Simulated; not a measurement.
Geometry optimisation: input, command and trajectory.

```yaml
crystal:
  lattice:
    - [1.6799122702, 0.9698978014, 12.4671008722]
    - [-1.6799122702, 0.9698978014, 12.4671008722]
    - [0.0, -1.9397956028, 12.4671008722]
  atoms:
    - { symbol: Ta, position: [0.08311104, 0.08311104, 0.08311104] }
    - { symbol: Ta, position: [0.91710714, 0.91710714, 0.91710714] }
    - { symbol: S, position: [0.37572887, 0.37572887, 0.37572887] }
    - { symbol: S, position: [0.54250611, 0.54250611, 0.54250611] }
    - { symbol: S, position: [0.79053652, 0.79053652, 0.79053652] }
    - { symbol: S, position: [0.62501132, 0.62501132, 0.62501132] }
basis:
  ecutwfc: 420
kpoints:
  mp_grid: { grid: [12, 12, 12] }
hamiltonian:
  xc: pbe
  dispersion: d3bj
scf:
  occupations: { method: gaussian, width: 0.1 }
output:
  forces: true
  stress: true
  eigenvalues: true
relax:
  adjacent_minimum: "off"
  f_tol: 0.01
  max_steps: 40
```

```bash
dft run input.yaml --threads 1 --pin off --max-ram 2560MiB --backend cpu --events-out ev --progress --plain --runs-dir out
```

Computed with DFT PBE+D3(BJ), scalar-relativistic, plane waves, PAW.

Of 4 frames 3 are shown, positions in Å and forces in eV/Å; the SCF threshold varies from step to step.

```xyz
6
Lattice="1.6799 0.9699 12.4671 -1.6799 0.9699 12.4671 0.0000 -1.9398 12.4671" Properties=species:S:1:pos:R:3:forces:R:3 pbc="T T T" step=1 free_energy_over_end_meV_per_atom=0.82
Ta    0.0000    0.0000    3.1085    0.0000    0.0000    0.0107
Ta    0.0000    0.0000   34.3010    0.0000    0.0000    0.0144
S     0.0000    0.0000   14.0527    0.0000    0.0000   -0.2333
S     0.0000    0.0000   20.2904    0.0000    0.0000   -0.1797
S     0.0000    0.0000   29.5671    0.0000    0.0000    0.2228
S     0.0000    0.0000   23.3762    0.0000    0.0000    0.1651
6
Lattice="1.6799 0.9699 12.4671 -1.6799 0.9699 12.4671 0.0000 -1.9398 12.4671" Properties=species:S:1:pos:R:3:forces:R:3 pbc="T T T" step=2 free_energy_over_end_meV_per_atom=0.52
Ta    0.0000    0.0000    3.1094    0.0000    0.0000   -0.0026
Ta    0.0000    0.0000   34.3010    0.0000    0.0000   -0.0018
S     0.0000    0.0000   14.0282    0.0000    0.0000    0.1685
S     0.0000    0.0000   20.2710    0.0000    0.0000    0.1509
S     0.0000    0.0000   29.5923    0.0000    0.0000   -0.1658
S     0.0000    0.0000   23.3941    0.0000    0.0000   -0.1491
6
Lattice="1.6799 0.9699 12.4671 -1.6799 0.9699 12.4671 0.0000 -1.9398 12.4671" Properties=species:S:1:pos:R:3:forces:R:3 pbc="T T T" step=4 free_energy_over_end_meV_per_atom=0.00
Ta    0.0000    0.0000    3.1093    0.0000    0.0000    0.0013
Ta    0.0000    0.0000   34.3008    0.0000    0.0000    0.0019
S     0.0000    0.0000   14.0391    0.0000    0.0000   -0.0032
S     0.0000    0.0000   20.2799    0.0000    0.0000   -0.0025
S     0.0000    0.0000   29.5816    0.0000    0.0000    0.0019
S     0.0000    0.0000   23.3852    0.0000    0.0000    0.0006
```

The run took 4 min on 1 thread of Arm Neoverse V1 (shared host), peak memory 0.77 GiB.

Spin–orbit coupling is left out, which can shift energies with elements as heavy as these.